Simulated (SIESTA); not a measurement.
LaP:

```
La P
1.0
     0.00000    3.01250    3.01250
     3.01250    0.00000    3.01250
     3.01250    3.01250    0.00000
La P
1 1
Direct
  0.00000 0.00000 0.00000
  0.50000 0.50000 0.50000
```

Base run:

- Program: SIESTA 5.4.2
- Functional: BLYP
- Potentials or basis: PseudoDojo 0.4 standard (PBE files)
- Basis: DZP (energy shift 0.003 Ry; two zetas on semicore shells)
- Grid cutoff: 800 Ry
- Energy shift: 0.003 Ry
- k mesh: 8 × 8 × 8
- Occupations: fermi-dirac, width 0.05 eV
- Spin: no spin polarisation

Its results: band gap on the k mesh none (metal or under the smearing width); pressure 6.2 GPa.

Task: The run is repeated on the same cell with these changes: functional from BLYP to vdW-DF-cx. What comes out?

Result: Band gap on the k mesh none (metal or under the smearing width); pressure 0.2 GPa.

Caveats: the potentials were made for another functional, which shifts forces and pressure; spin-orbit coupling is left out, which moves the levels of the heavy elements; the basis of atomic orbitals isn't converged, which shifts pressures, moduli and gaps.

Wall time of the runs with 2 atoms in the input: BLYP band structure, 94 s; vdW-DF-cx band structure, 1.9 min. They ran on one thread of AMD EPYC 7R43 (Zen 3). Launch command: `siesta < LaP.fdf > LaP.out 2>&1`. The times give a sense of scale, and aren't a controlled comparison. The hosts were shared with other jobs, which can slow a run.
